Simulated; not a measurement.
**LaNiC2 under changes of volume**

One of the cells (13.876 Å³/atom); the others are scaled copies at fixed shape and fractional positions:

```
La Ni C
1.0
     3.99680    0.00000    0.00000
     0.00000    2.26940    3.05973
     0.00000   -2.26940    3.05973
La Ni C
1 1 2
Direct
  0.00000 0.00054 0.00054
  0.50000 0.61158 0.61158
  0.50000 0.15180 0.45108
  0.50000 0.45108 0.15180
```

The cell is a database's computed one.

```yaml
Program: an electronic-structure code
Functional: PBEsol
Potentials_or_basis: built-in PAW
Cutoff: "420 eV (not typed: the program's choice for these potentials)"
k_mesh: 7 × 7 × 7
Occupations: fermi-dirac, width 0.05 eV
Spin: collinear spin, ferromagnetic start
Starting_moments: "[0.0, 1.0, 0.0, 0.0] μB"
```

| volume (Å³/atom) | energy over the lowest point (meV/atom) | pressure (GPa) | largest force (eV/Å) |
| --- | --- | --- | --- |
| 13.044 | 10.96 | 7.1 | 1.293 |
| 13.321 | 2.21 | 3.1 | 0.918 |
| 13.599 | 0.00 | -0.4 | 0.566 |
| 13.876 | 3.66 | -3.7 | 0.235 |
| 14.154 | 12.62 | -6.6 | 0.079 |
| 14.431 | 26.32 | -9.2 | 0.372 |
| 14.709 | ? | ? | ? |

Task: What does the run at 14.709 Å³/atom give?

Result: Energy over the lowest point 44.28 meV/atom; pressure -11.5 GPa; largest force 0.649 eV/Å.

Worked out: A Birch-Murnaghan fit of order 3 (a polynomial in V^(-2/3)) to the other rows has its minimum at 13.56 Å³/atom with B0 = V·E''(V) = 168 GPa and B' = 4.2 at fixed shape and positions, which overstates the stiffness. It gives 44.35 meV/atom at 14.709 Å³/atom, against the run's 44.28, and -dE/dV = -11.5 GPa, against -11.5.

Energies are extrapolated to zero smearing.

Caveats: the PAW data sets come from PBE, with cores solved anew for the run's functional, which leaves a small shift of forces and pressure; the starting moments weren't kept; forces of over 1 eV/Å show positions far from the minimum, so gaps and moduli don't describe the material at rest (some runs).

Cost: 7 timed runs behind this (PBEsol single point; inputs of 4 atoms) took 16 to 23 s of wall time each (median 20 s), on 2 threads of Arm Neoverse V2. Launch command: `dft run input.yaml --threads 2 --pin off --max-ram 5632MiB --backend cpu --events-out ev --progress --plain --runs-dir out`. The hosts were shared, so the times are rough. The program was a development build.
